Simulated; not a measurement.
Predict the output of the script below (the DFT code, driven from Python).

The script, `run_plan.py`:
```python
# -*- coding: utf-8 -*-
"""What the engine would do for Na3Cu2SbO6, without solving."""

from dataclasses import dataclass
import warnings

import dft as az


@dataclass
class Settings:
    functional: str = "r2scan"
    ecut: int = 530
    mesh: tuple[int, ...] = (6, 6, 5)
    filling: str = "fermi_dirac"
    sigma: float = 0.05


cfg = Settings()

warnings.simplefilter("ignore", az.DeckWarning)

crystal = (
    az.Lattice.of((2.939517, -4.472067, 0.0), (2.939517, 4.472067, 0.0), (-2.505606, 0.0, 5.402654))
    .atom("Na", (0.17259, 0.82741, 0.5))
    .atom("Na", (0.82741, 0.17259, 0.5))
    .atom("Na", (0.5, 0.5, 0.5))
    .atom("Cu", (0.666619, 0.333381, 0.0))
    .atom("Cu", (0.333381, 0.666619, 0.0))
    .atom("Sb", (0.0, 0.0, 0.0))
    .atom("O", (0.967635, 0.639139, 0.773544))
    .atom("O", (0.745861, 0.745861, 0.168223))
    .atom("O", (0.254139, 0.254139, 0.831777))
    .atom("O", (0.639139, 0.967635, 0.773544))
    .atom("O", (0.032365, 0.360861, 0.226456))
    .atom("O", (0.360861, 0.032365, 0.226456))
)

calc = (
    crystal.calculation()
    .functional(cfg.functional)
    .pseudopotentials("paw")
    .basis(cfg.ecut)
    .kpoints(*cfg.mesh)
    .occupations(cfg.filling, width=cfg.sigma)
)
session = calc.session()
print("features:", ", ".join(session.active_features))
print("SCF threshold (eV):", session.dr2_threshold)
planned = session.plan(dry_run=True)
told = planned.describe()
for name in ("ecut_ev", "ecutrho_ev", "n_bands", "nominal_top_band", "n_pw_range", "fft_dense", "fft_smooth", "n_sym_ops", "cell_volume_ang3"):
    print(f"{name:18s} {told[name]}")
print("irreducible k-points and weights")
for k, weight in zip(told.kpoints_frac, told.kweights):
    print(f"  {k[0]:8.4f} {k[1]:8.4f} {k[2]:8.4f}  {weight:.5f}")
```

```console
$ python run_plan.py
features: FinerXcGrid, AnyPaw, Paw, Mgga, R2scan, FractionalOccupations
SCF threshold (eV): 1e-07
ecut_ev            530.0
ecutrho_ev         2120.0
n_bands            70
nominal_top_band   58
n_pw_range         [3916, 3962]
fft_dense          [45, 45, 45]
fft_smooth         [45, 45, 45]
n_sym_ops          4
cell_volume_ang3   142.04352075938667
irreducible k-points and weights
    0.0000   0.0000   0.0000  0.00556
    0.0000   0.0000   0.2000  0.01111
    0.0000   0.0000   0.4000  0.01111
    0.0000   0.1667   0.0000  0.02222
    0.0000   0.1667   0.2000  0.02222
    0.0000   0.1667   0.4000  0.02222
    0.0000   0.1667  -0.4000  0.02222
    0.0000   0.1667  -0.2000  0.02222
    0.0000   0.3333   0.0000  0.02222
    0.0000   0.3333   0.2000  0.02222
    0.0000   0.3333   0.4000  0.02222
    0.0000   0.3333  -0.4000  0.02222
    0.0000   0.3333  -0.2000  0.02222
    0.0000  -0.5000   0.0000  0.01111
    0.0000  -0.5000   0.2000  0.02222
    0.0000  -0.5000   0.4000  0.02222
    0.1667   0.1667   0.0000  0.01111
    0.1667   0.1667   0.2000  0.01111
    0.1667   0.1667   0.4000  0.01111
    0.1667   0.1667  -0.4000  0.01111
    0.1667   0.1667  -0.2000  0.01111
    0.1667   0.3333   0.0000  0.02222
    0.1667   0.3333   0.2000  0.02222
    0.1667   0.3333   0.4000  0.02222
    0.1667   0.3333  -0.4000  0.02222
    0.1667   0.3333  -0.2000  0.02222
    0.1667  -0.5000   0.0000  0.02222
    0.1667  -0.5000   0.2000  0.02222
    0.1667  -0.5000   0.4000  0.02222
    0.1667  -0.5000  -0.4000  0.02222
    0.1667  -0.5000  -0.2000  0.02222
    0.1667  -0.3333   0.0000  0.02222
    0.1667  -0.3333   0.2000  0.02222
    0.1667  -0.3333   0.4000  0.02222
    0.1667  -0.3333  -0.4000  0.02222
    0.1667  -0.3333  -0.2000  0.02222
    0.1667  -0.1667   0.0000  0.01111
    0.1667  -0.1667   0.2000  0.02222
    0.1667  -0.1667   0.4000  0.02222
    0.3333   0.3333   0.0000  0.01111
    0.3333   0.3333   0.2000  0.01111
    0.3333   0.3333   0.4000  0.01111
    0.3333   0.3333  -0.4000  0.01111
    0.3333   0.3333  -0.2000  0.01111
    0.3333  -0.5000   0.0000  0.02222
    0.3333  -0.5000   0.2000  0.02222
    0.3333  -0.5000   0.4000  0.02222
    0.3333  -0.5000  -0.4000  0.02222
    0.3333  -0.5000  -0.2000  0.02222
    0.3333  -0.3333   0.0000  0.01111
    0.3333  -0.3333   0.2000  0.02222
    0.3333  -0.3333   0.4000  0.02222
   -0.5000  -0.5000   0.0000  0.00556
   -0.5000  -0.5000   0.2000  0.01111
   -0.5000  -0.5000   0.4000  0.01111
```

The structure comes from a database and needn't be a stable phase.

(A comment or docstring line of the script was reworded after the run, the code is as it ran.)

Run time: the run behind this (12 atoms in its input) took 1 s on one thread of Intel Xeon 6975P-C (Granite Rapids). The host was shared with other jobs. The program was a development build.
